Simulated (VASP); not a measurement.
The system is CaIn.

```xyz
2
Lattice="3.8434 0.0000 0.0000 0.0000 3.8434 0.0000 0.0000 0.0000 3.8434" Properties=species:S:1:pos:R:3 pbc="T T T"
In    1.9217    1.9217    1.9217
Ca    0.0000    0.0000    0.0000
```

The cell comes from a database or a generator and needn't be the stable form of this composition.

| Property | Result |
| --- | --- |
| Program | VASP 6.6.1 |
| Task | relaxation of cell and atoms |
| Functional | PBE |
| Dispersion | D2 |
| Potentials or basis | VASP PAW PBE potentials, release 64 (In_d, Ca_sv) |
| Cutoff | 600 eV |
| k mesh | 7 × 7 × 7 |
| Occupations | gaussian, width 0.1 eV |
| Spin | no spin polarisation |

At the start: pressure -2.9 GPa; volume 28.39 Å³/atom.

Problem. How do energy, volume and symmetry change on relaxing?

Solution. Over 3 steps the energy falls by 14.0 meV/atom and the volume is 26.91 Å³/atom (-5.2 %); space group Pm-3m (No. 221, to 0.05 Å).

Step by step:
```tsv
step	energy change (eV)	largest force (eV/Å)	pressure (GPa)	volume (Å³)
1	0.0000	0.0000	-2.91	56.77
2	-0.0229	0.0000	1.44	52.64
3	-0.0280	0.0000	0.00	53.82
```

Final structure:
```
In Ca
1.0
     3.77566    0.00000    0.00000
     0.00000    3.77566    0.00000
     0.00000    0.00000    3.77566
In Ca
1 1
Direct
  0.50000 0.50000 0.50000
  0.00000 0.00000 0.00000
```

Caveat: atom-pairwise D2, TS and ULG terms overbind metals; pairwise dispersion overbinds metals, which lowers pressure and volume.

Time and hardware: the PBE+D2 cell relaxation behind this (2 atoms in its input) took 2.2 min of wall time on one MPI rank of Intel Xeon Platinum 8375C (Ice Lake). The host was shared, so the time is rough.
